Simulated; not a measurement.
# MnGaFe2: trial inputs, part 3 of 3

The task: vary one input for MnGaFe2 at random, run each variation, and where one fails, undo its changes one group at a time.

DFT PBE, scalar-relativistic, plane waves, PAW for the reference; the trials change it, as their inputs show. Earlier steps stand in the parts before.

These settings were drawn at random to show what each does; none of the numbers is a converged property of the crystal.

The input of step 2, to which the differences refer:

```yaml
crystal:
  lattice:
    - [-1.840352, 1.840352, 3.478408]
    - [1.840352, -1.840352, 3.478408]
    - [1.840352, 1.840352, -3.478408]
  atoms:
    - { symbol: Mn, position: [0.5, 0.5, 0.0], spin: 4.0 }
    - { symbol: Ga, position: [0.0, 0.0, 0.0] }
    - { symbol: Fe, position: [0.75, 0.25, 0.5], spin: 4.0 }
    - { symbol: Fe, position: [0.25, 0.75, 0.5], spin: 4.0 }
basis:
  ecutwfc: 420
kpoints:
  mp_grid: { grid: [6, 6, 6] }
hamiltonian:
  xc: pbe
scf:
  occupations: { method: gaussian, width: 0.1 }
  lower_state_search: "off"
output:
  forces: true
  stress: true
  eigenvalues: true
  populations: true
magnetization:
  spin_polarized: true
```

### 6 Trial 3

Contents of input.yaml:

```yaml
crystal:
  lattice:
    - [-1.8129543201, 1.8129543201, 3.4266242603]
    - [1.8129543201, -1.8129543201, 3.4266242603]
    - [1.8129543201, 1.8129543201, -3.4266242603]
  atoms:
    - { symbol: Mn, position: [0.5, 0.5, 0.0], spin: 1.46 }
    - { symbol: Ga, position: [0.0, 0.0, 0.0] }
    - { symbol: Fe, position: [0.75, 0.25, 0.5], spin: 1.63 }
    - { symbol: Fe, position: [0.25, 0.75, 0.5], spin: 1.63 }
basis:
  ecutwfc: 420
kpoints:
  mp_grid: { grid: [1, 6, 4] }
hamiltonian:
  xc: pbe
  dispersion: d3bj
scf:
  occupations: { method: cold, width: 0.0016 }
  lower_state_search: "off"
output:
  forces: true
  stress: true
  eigenvalues: true
  populations: true
magnetization:
  spin_polarized: true
```

Launch:

```console
$ dft run input.yaml --threads 1 --pin off --max-ram 1331MiB --backend cpu --events-out ev --progress --plain --runs-dir out
```

The log of the run:

```text
Warning: crystal.symmetry: narrowed to the stabiliser of the k-point mesh — unitary ops 16 → 2; excluded 14 operations that carry a point of the 1×6×4 mesh (shift [0, 0, 0]) off the mesh (the run samples exactly the mesh kpoints.mp_grid names, as under crystal.symmetry.detect: false, and its converged state has the mesh's symmetry, not the crystal's; ε∞, the Born charges and the force constants of a linear response (`dielectric:` by the response, `phonons.method: dfpt`) are averaged over those of the crystal's operations that the state keeps within a tolerance, where `mesh_tensors`, `unaveraged_element` or `gamma_mean_max_change_ev_ang2` stands beside them; a row that `dielectric.field_direction` solves alone is averaged likewise, with nothing beside; a Γ-centred mesh of equal divisions is mapped onto itself by every operation and keeps the whole group, as does a half-shifted one under kpoints.further_shifts: images)
Warning: RAYON_NUM_THREADS=1 ignored (pool sized by the plan → 1); use --threads N
Engine: dft, x86_64-unknown-linux-gnu
Pseudopotentials: kind: paw
Pseudopotential: Mn, paw, valence charge 15, recommended cutoff 420 eV (normal), Mn.paw
Pseudopotential: Ga, paw, valence charge 13, recommended cutoff 420 eV (normal), Ga.paw
Pseudopotential: Fe, paw, valence charge 16, recommended cutoff 420 eV (normal), Fe.paw
Functional definition: PBE
  parameter kappa = 0.804
  parameter beta = 0.06672455060314922
  exchange = pbe_x(kappa = kappa, mu = beta*pi^2/3)
  correlation = pbe_c(beta = beta)
Crystal: 4 atoms, lattice volume = 45.051 Å³
Basis set: ecut = 420 eV, 879 PW (Γ), exchange–correlation on 60×60×60 points (8 copies of the dense FFT grid, shifted against one another)
Bands: 39, of which v1, the nominal top of the filled ones, is band 30 counted from 1 (29 counted from 0)
Symmetry: 2 space group operations
k-points: 14 of 24
Non-local potential: Mn, projectors of the file, l = 0: 3, l = 1: 2, l = 2: 3, l = 3: 1
Non-local potential: Ga, projectors of the file, l = 0: 2, l = 1: 2, l = 2: 3, l = 3: 1
Non-local potential: Fe, projectors of the file, l = 0: 3, l = 1: 2, l = 2: 3, l = 3: 1
PAW form: soft (Blöchl's): semilocal exchange-correlation on the pseudo side does not see the compensation charge
PAW one-centre angular grid: Mn, 590 points (default); XC on 64 Gauss nodes
PAW one-centre angular grid: Ga, 590 points (default); XC on 64 Gauss nodes
PAW one-centre angular grid: Fe, 590 points (default); XC on 64 Gauss nodes
Initial density: superposition of atomic densities (chi_scale 0.1, normalization cell)
Starting moments: Σ|m| = 4.72 μB on 3 of 4 sites
Initial wavefunctions: pseudopotential atomic-orbital guess
Functional: x = pbe(κ = 0.804, μ = 0.2195149727645171), c = pbe(β = 0.06672455060314922)
iter 1 solved again at ethr=3.10e-3 eV; its pass at ethr=3.10e-3 eV (dr2=1.86e0 eV) is discarded
SCF iter   1: F=—  HF=-16644.664929 eV  |F-HF|=—  |Δ(HF+E_count)|=         —  Δρ=4.14e-2 (↑3.89e-2 ↓4.14e-2)  dr2=1.86e0  dr2_m=3.07e-1  M=3.833 μB ∫|m|=3.988 μB  β_m=0.30  ethr=3.10e-3  ⟨swp⟩=1.0  Hψ=4839  notcnv=0
preconditioner: auto → Kerker (q_TF=auto, 2.862 Å⁻¹)  [metal: Δε(μ)=0.005 eV  Ē_g=8.951 eV  σ=0.002 eV  W_gap=0.50  n_scr=14 (ndim 8)  ℏωp=33.2 eV  f_vac=0.000  D(μ)=38.38/eV (n_scr^D=1460)]
spin=Collinear: Kerker preconditioning applied to the charge; magnetization (m = ρ↑ − ρ↓) channel mixes plain (no charge-response kernel on spin).
SCF iter   2: F=—  HF=-16644.564611 eV  |F-HF|=—  |Δ(HF+E_count)|=   1.00e-1  S|Δr|=    0.00e0  Δρ=4.19e-2 (↑4.19e-2 ↓3.76e-2)  dr2=2.36e0  dr2_m=1.24e-1  M=4.083 μB ∫|m|=4.265 μB  β_m=0.30  ethr=3.09e-3  ⟨swp⟩=2.4  Hψ=1564  notcnv=0
SCF iter   3: F=—  HF=-16644.557140 eV  |F-HF|=—  |Δ(HF+E_count)|=   7.47e-3  S|Δr|=    0.00e0  Δρ=3.72e-2 (↑2.57e-2 ↓3.72e-2)  dr2=1.67e0  dr2_m=1.10e-1  M=3.870 μB ∫|m|=4.079 μB  β_m=0.30  ethr=3.09e-3  ⟨swp⟩=2.1  Hψ=1479  notcnv=0  defer=62
SCF iter   4: F=—  HF=-16644.338745 eV  |F-HF|=—  |Δ(HF+E_count)|=   2.18e-1  S|Δr|=    0.00e0  Δρ=1.25e-2 (↑1.18e-2 ↓1.25e-2)  dr2=6.17e-2  dr2_m=4.84e-2  M=4.000 μB ∫|m|=4.230 μB  β_m=0.30  ethr=2.78e-3  ⟨swp⟩=2.0  Hψ=1432  notcnv=0  defer=72
SCF iter   5: F=—  HF=-16644.356632 eV  |F-HF|=—  |Δ(HF+E_count)|=   1.79e-2  S|Δr|=    0.00e0  Δρ=9.42e-3 (↑9.34e-3 ↓9.42e-3)  dr2=7.68e-3  dr2_m=3.09e-2  M=4.000 μB ∫|m|=4.249 μB  β_m=0.30  ethr=1.03e-4  ⟨swp⟩=2.5  Hψ=1928  notcnv=0  defer=71
SCF iter   6: F=—  HF=-16644.378303 eV  |F-HF|=—  |Δ(HF+E_count)|=   2.17e-2  S|Δr|=    0.00e0  Δρ=7.30e-3 (↑6.80e-3 ↓7.30e-3)  dr2=4.86e-3  dr2_m=1.84e-2  M=4.000 μB ∫|m|=4.263 μB  β_m=0.30  ethr=1.28e-5  ⟨swp⟩=2.1  Hψ=1736  notcnv=0  defer=71
SCF iter   7: F=—  HF=-16644.391722 eV  |F-HF|=—  |Δ(HF+E_count)|=   1.34e-2  S|Δr|=    0.00e0  Δρ=6.70e-3 (↑5.06e-3 ↓6.70e-3)  dr2=1.84e-3  dr2_m=1.31e-2  M=4.000 μB ∫|m|=4.275 μB  β_m=1.00  ethr=8.10e-6  ⟨swp⟩=2.2  Hψ=1680  notcnv=0  defer=71
SCF iter   8: F=—  HF=-16644.404448 eV  |F-HF|=—  |Δ(HF+E_count)|=   1.27e-2  S|Δr|=    0.00e0  Δρ=2.29e-3 (↑1.93e-3 ↓2.29e-3)  dr2=1.37e-3  dr2_m=6.10e-4  M=4.000 μB ∫|m|=4.306 μB  β_m=1.00  ethr=3.06e-6  ⟨swp⟩=2.9  Hψ=2176  notcnv=0  defer=73
SCF iter   9: F=—  HF=-16644.409069 eV  |F-HF|=—  |Δ(HF+E_count)|=   4.68e-3  S|Δr|=   8.26e-5  Δρ=6.80e-4 (↑5.48e-4 ↓6.80e-4)  dr2=2.14e-4  dr2_m=8.26e-5  M=4.000 μB ∫|m|=4.314 μB  β_m=0.30  ethr=2.28e-6  ⟨swp⟩=2.4  Hψ=1800  notcnv=0  defer=73
[... 1 line left out ...]
spin-set hold released at iteration 9 (site moments contracting): the magnetisation degrees of freedom join the quasi-Newton model from the next iteration; the mixer history was flushed
[... 9 lines left out ...]
SCF iter  19: F=—  HF=-16644.418046 eV  |F-HF|=—  |Δ(HF+E_count)|=   2.78e-4  S|Δr|=    0.00e0  Δρ=3.41e-3 (↑3.41e-3 ↓2.45e-3)  dr2=1.63e-3  dr2_m=2.87e-3  M=4.083 μB ∫|m|=4.385 μB  β_m=0.04  ethr=3.57e-7  ⟨swp⟩=3.0  Hψ=1933  notcnv=0  defer=73
SCF iter  20: F=—  HF=-16644.418165 eV  |F-HF|=—  |Δ(HF+E_count)|=   1.19e-4  S|Δr|=    0.00e0  Δρ=2.88e-3 (↑2.88e-3 ↓2.42e-3)  dr2=7.23e-4  dr2_m=2.37e-3  M=4.083 μB ∫|m|=4.386 μB  β_m=0.17  ethr=3.57e-7  ⟨swp⟩=2.5  Hψ=1442  notcnv=0  defer=73
SCF iter  21: F=—  HF=-16644.418490 eV  |F-HF|=—  |Δ(HF+E_count)|=   3.25e-4  S|Δr|=    0.00e0  Δρ=1.79e-3 (↑1.79e-3 ↓1.70e-3)  dr2=2.59e-4  dr2_m=1.04e-3  M=4.083 μB ∫|m|=4.389 μB  β_m=0.42  ethr=3.57e-7  ⟨swp⟩=2.3  Hψ=1788  notcnv=0  defer=73
SCF iter  22: F=—  HF=-16644.418681 eV  |F-HF|=—  |Δ(HF+E_count)|=   1.91e-4  S|Δr|=    0.00e0  Δρ=7.30e-4 (↑4.90e-4 ↓7.30e-4)  dr2=3.89e-5  dr2_m=1.51e-4  M=4.083 μB ∫|m|=4.393 μB  β_m=0.71  ethr=3.57e-7  ⟨swp⟩=2.9  Hψ=1952  notcnv=0  defer=73
SCF iter  23: F=—  HF=-16644.418766 eV  |F-HF|=—  |Δ(HF+E_count)|=   8.55e-5  S|Δr|=    0.00e0  Δρ=3.89e-4 (↑3.68e-4 ↓3.89e-4)  dr2=5.27e-5  dr2_m=4.11e-5  M=4.083 μB ∫|m|=4.392 μB  β_m=0.76  ethr=6.48e-8  ⟨swp⟩=2.8  Hψ=2104  notcnv=0  defer=73
SCF iter  24: F=—  HF=-16644.418772 eV  |F-HF|=—  |Δ(HF+E_count)|=   5.70e-6  S|Δr|=    0.00e0  Δρ=2.97e-4 (↑9.91e-5 ↓2.97e-4)  dr2=6.37e-5  dr2_m=5.69e-6  M=4.083 μB ∫|m|=4.392 μB  β_m=0.88  ethr=6.48e-8  ⟨swp⟩=2.5  Hψ=2128  notcnv=0  defer=73
SCF iter  25: F=—  HF=-16644.418773 eV  |F-HF|=—  |Δ(HF+E_count)|=   7.72e-7  S|Δr|=    0.00e0  Δρ=8.09e-5 (↑8.09e-5 ↓6.06e-5)  dr2=6.46e-6  dr2_m=1.38e-7  M=4.083 μB ∫|m|=4.391 μB  β_m=0.82  ethr=6.48e-8  ⟨swp⟩=2.0  Hψ=1504  notcnv=0  defer=73
SCF iter  26: F=—  HF=-16644.418772 eV  |F-HF|=—  |Δ(HF+E_count)|=   2.79e-7  S|Δr|=    0.00e0  Δρ=5.57e-5 (↑5.57e-5 ↓5.11e-5)  dr2=4.93e-6  dr2_m=2.06e-8  M=4.083 μB ∫|m|=4.391 μB  β_m=0.86  ethr=1.08e-8  ⟨swp⟩=2.0  Hψ=1659  notcnv=0  defer=73
SCF iter  27: F=—  HF=-16644.418772 eV  |F-HF|=—  |Δ(HF+E_count)|=   2.46e-7  S|Δr|=    0.00e0  Δρ=2.37e-5 (↑2.37e-5 ↓2.11e-5)  dr2=7.93e-7  dr2_m=6.77e-9  M=4.083 μB ∫|m|=4.391 μB  β_m=0.93  ethr=8.21e-9  ⟨swp⟩=1.0  Hψ=1031  notcnv=0  defer=73
SCF iter  28: F=-16644.418772 eV  HF=-16644.418772 eV  |F-HF|=5.96e-9  |Δ(HF+E_count)|=   5.64e-8  S|Δr|=    0.00e0  Δρ=3.18e-6 (↑2.17e-6 ↓3.18e-6)  dr2=8.88e-9  dr2_m=6.15e-10  M=4.083 μB ∫|m|=4.391 μB  ethr=1.67e-10  ⟨swp⟩=8.1  Hψ=4674  notcnv=0
SCF 1 converged in 28 iterations: F = -16644.418772 eV  dr2 = 8.88e-9
this state was not tested for a lower state beside it, because cold or Methfessel-Paxton smearing, or corrected tetrahedra, fill the levels in a way that the test cannot read (fill_not_monotonic; see scf.lower_state_search)
SCF converged after 28 iterations
Magnetization: 4.0833 μB (32.0417 up, 27.9583 down)
Absolute magnetization: 4.3871 μB (∫|ρ↑−ρ↓|, with the PAW one-centre terms)
Spin contamination: 0.0665 ħ² per cell (⟨S²⟩ above its minimum at these occupations)
Per-site moments (μB) at R_I (Å): [(1.4457031900241546, 1.028957401955847), (-0.05176941276656836, 1.028957401955847), (1.3571035233922102, 1.028957401955847), (1.3571035233922104, 1.028957401955847)]
Free energy (F): -16644.418772 eV
Harris-Foulkes:  -16644.418772 eV  (|F-HF|=5.96e-9)
Internal energy: -16644.418750 eV  (E = F + TS)
E sigma→0 (E₀):  -16644.418765 eV
Entropy (-TS):   -0.000022 eV (-0.005 meV/atom)
Fermi energy:    18.871558 eV
--- Per-component energies (eV) ---
  E_band       = -515.534805
  E_kinetic    = 1137.927041
  E_local      = -7183.642186  (includes V_loc(G=0)·N_el)
  E_nonlocal   = 1097.702242
  E_hartree    = 3125.470996
  E_xc         = -423.707936
  E_vxc        = -514.195451  (∫ρ·V_xc dr)
  E_paw        = -6019.156440  (= ΣΔE_a)
  E_vpaw       = -1304.265634  (= ΣTr[D̂ρ^β])
  E_aug_tail   = 0.001474  (compensation charges beyond the density's cutoff)
  E_ewald      = -8377.426737
  E_disp       = -1.587205  (pairwise vdW)
  E_smearing   = -0.000022  (= −TS)
  E_closure    = 0.000000  (closes the sum)
  Σ components = -16644.418772   (vs F -16644.418772, Δ=0.00e0)
--- Forces (eV/Å), atoms counted from 1 ---
  atom   1  Mn     0.00000000     0.00000000     0.00000000
  atom   2  Ga     0.00000000     0.00000000     0.00000000
  atom   3  Fe    -0.66580425    -0.54472194     0.01600787
  atom   4  Fe     0.66580425     0.54472194    -0.01600787
  max |Σ_I F_I| component: 0.00e0 eV/Å
--- Stress (GPa, compression-positive) ---
       -0.654292      -1.002004       2.835147
       -1.001972       0.121112      -2.722727
        2.835061      -2.722740      -4.268073
  P = ⅓ Tr σ = -1.6004 GPa (-16.004 kbar)
--- Band table (eV; the first three rows and the last of 28) ---
  k-point 0 ↑: bands = ["-68.8187", "-68.7769", "-60.7905", "-35.0670", "-34.9091", "-34.9075", "-34.8336", "-34.7968", "-34.7308", "-29.6315", "-29.5789", "-29.4804", "4.0524", "4.0542", "4.0655", "4.0975", "4.1034", "7.9724", "14.3628", "14.3644", "15.2332", "15.2340", "15.3813", "16.6624", "16.7243", "16.7829", "17.7889", "17.9670", "18.1896", "18.2946", "18.5441", "18.6677", "19.2139", "20.3510", "24.2155", "24.3310", "24.9873", "25.8710", "25.9049"]
  k-point 1 ↑: bands = ["-68.8082", "-68.7871", "-60.7904", "-35.0798", "-34.9004", "-34.8427", "-34.8345", "-34.8046", "-34.7903", "-29.6318", "-29.5831", "-29.4808", "4.0657", "4.0674", "4.0816", "4.1114", "4.1204", "9.3808", "13.7427", "15.0157", "15.0576", "15.7647", "15.7806", "15.9868", "16.6557", "16.8543", "16.9514", "17.3779", "17.6149", "17.9028", "18.0184", "18.2137", "19.1961", "21.3641", "21.6457", "22.3719", "23.8978", "24.8700", "24.9011"]
  k-point 2 ↑: bands = ["-68.7976", "-68.7972", "-60.7903", "-35.0927", "-34.9352", "-34.8836", "-34.8296", "-34.8037", "-34.7130", "-29.6322", "-29.5865", "-29.4813", "4.0313", "4.0567", "4.0646", "4.1456", "4.1622", "11.3161", "13.3699", "14.8841", "15.2242", "15.6112", "15.9696", "16.3700", "16.5145", "17.0373", "17.1511", "17.2311", "17.5342", "17.5787", "17.9488", "18.3798", "18.8120", "19.1152", "19.1959", "20.0510", "22.9150", "24.6285", "29.3390"]
  k-point 13 ↓: bands = ["-67.2211", "-67.2211", "-59.1502", "-33.3988", "-33.3967", "-33.3494", "-33.3466", "-33.2705", "-33.2664", "-28.0912", "-27.9202", "-27.8777", "4.0403", "4.0580", "4.0786", "4.0975", "4.1390", "10.7647", "12.5903", "15.1189", "16.0639", "16.5904", "16.6458", "16.9794", "17.6420", "17.8140", "18.1011", "18.2020", "18.9492", "19.4225", "19.5359", "19.8320", "20.5220", "20.9411", "22.1204", "23.5492", "25.9893", "26.5104", "26.6026"]
--- Löwdin populations: 4 sites ---
  site symbol       q [e]    m [muB]
     0     Mn     14.5902     1.5471
     1     Ga     13.6598    -0.1716
     2     Fe     15.6520     1.3810
     3     Fe     15.6520     1.3810
  spilling = 0.007435 (of n_electrons = 60.000000)
```

Wall time 21 s (1 thread of an x86-64 CPU, shared host); peak memory 0.38 GiB.

The run converges in 28 SCF iterations on 14 irreducible k-points: pressure -1.60 GPa, largest force 0.860 eV/Å, no gap on the mesh, cell moment 4.08 μB. It warns that the state wasn't tested for a lower one; that the mesh lowers the symmetry.

### 7 Results

What follows sums up all 3 parts.

| trial | keys drawn | first outcome | set back | last run, energy against the reference (per atom) | its CPU time |
| --- | --- | --- | --- | --- | --- |
| 1 | the SCF limits, the k-points, the occupations | converged | none | -52.7 meV | 5.8 s |
| 2 | the structure, the charge, the dispersion correction, the k-points, the functional | refused | the dispersion correction | n/a | 6.8 s |
| 3 | the structure, the dispersion correction, the k-points, the occupations | converged | none | n/a | 17 s |

Of the 3 drawn inputs in this table 2 converged at once. Energies (at zero smearing) are compared only where functional, U, dispersion, potentials, charge, fields and number of atoms are the reference's. The inputs are trials, many of them unsound on purpose. Their numbers show the effect of the settings and aren't properties of the material.
